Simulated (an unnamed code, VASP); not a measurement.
## One calculation of Mg3Sb, two programs

```xyz
4
Lattice="0.0000 3.5763 3.5763 3.5763 0.0000 3.5763 3.5763 3.5763 0.0000" Properties=species:S:1:pos:R:3 pbc="T T T"
Sb    3.5763    3.5763    3.5763
Mg    5.3644    5.3644    5.3644
Mg    1.7881    1.7881    1.7881
Mg    0.0000    0.0000    0.0000
```

Change from the starting cell: volume scaled by 0.94.

Alike in both runs: task single point; functional PBE; k mesh 6 × 6 × 6; occupations fermi-dirac, width 0.05 eV; no spin polarisation.

|  | VASP | unnamed code |
| --- | --- | --- |
| version | VASP 6.6.1 | unnamed code |
| potentials or method | VASP PAW PBE potentials, release 64 (Sb, Mg) | unnamed-code PAW |
| plane-wave cutoff (eV) | 520 | 420 |
| valence electrons in the cell | 11 | 45 |

```csv
,VASP,unnamed code,unnamed code less VASP
gap on the k mesh at the Fermi level (eV),none,none,-
pressure (GPa),2.3,2.4,+0.06
```

A gap of «none» marks a metal or a gap that the smearing closes. With one functional, cell and mesh, what is left measures potentials, basis and numerics. The two sets of potentials don't hold the same shells in valence.

Spin-orbit coupling is left out, which matters for the levels of Sb.

How long it took:

- unnamed code: 1.3 s of wall time on 2 threads of an Arm Neoverse V1, started by `dft run input.yaml --threads 2 --pin off --max-ram 5120MiB --backend cpu --events-out ev --progress --plain --runs-dir out`.

Each run was timed once on a host shared with other jobs, which can slow it. A time includes anything else that the run computed. The unnamed code was a development build.
